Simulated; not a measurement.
**ThSb2 under changes of volume**

One of the cells (29.545 Å³/atom); the others are scaled copies at fixed shape and fractional positions:

```xyz
6
Lattice="4.3818 0.0000 0.0000 0.0000 4.3818 0.0000 0.0000 0.0000 9.2327" Properties=species:S:1:pos:R:3 pbc="T T T"
Th    2.1909    0.0000    6.6937
Th    0.0000    2.1909    2.5390
Sb    2.1909    0.0000    3.3515
Sb    0.0000    2.1909    5.8813
Sb    2.1909    2.1909    0.0000
Sb    0.0000    0.0000    0.0000
```

| Property | Result |
| --- | --- |
| Program | unnamed code |
| Functional | r2SCAN |
| Dispersion | rVV10 |
| Potentials or basis | NC with PseudoDojo standard (PBE files) |
| Cutoff | 1088 eV |
| Density cutoff | 4354 eV |
| k mesh | 6 × 6 × 3 |
| Occupations | methfessel-paxton, width 0.1 eV |
| Spin | no spin polarisation |

```tsv
volume (Å³/atom)	energy over the lowest point (meV/atom)	largest force (eV/Å)
27.807	26.01	0.316
28.387	?	?
28.966	2.20	0.259
29.545	0.00	0.233
30.125	3.45	0.212
30.704	12.01	0.194
```

Task: What does the run at 28.387 Å³/atom give?

Result: Energy over the lowest point 10.64 meV/atom; largest force 0.287 eV/Å.

Worked out: A Birch-Murnaghan fit of order 3 (a polynomial in V^(-2/3)) to the other rows has its minimum at 29.47 Å³/atom with B0 = V·E''(V) = 80 GPa and B' = 4.1 at fixed shape and positions, which overstates the stiffness. It gives 10.64 meV/atom at 28.387 Å³/atom, against the run's 10.64.

Energies are extrapolated to zero smearing.

Caveats: the meta-GGA runs on potentials made for a GGA; the rVV10 pressure on norm-conserving files is uncertain; the magnetic or orbital state may not be the lowest; the potentials were made for another functional, which shifts forces and pressure; pairwise dispersion overbinds metals, which lowers pressure and volume.

Time and hardware: 6 timed runs behind this (inputs of 6 atoms) needed 72 to 84 s of wall time each (median 79 s), on 2 threads of Arm Neoverse V1. Launch command: `dft run input.yaml --threads 2 --pin off --max-ram 5120MiB --backend cpu --events-out ev --progress --plain --runs-dir out`. The hosts were shared, and the program was a development build.
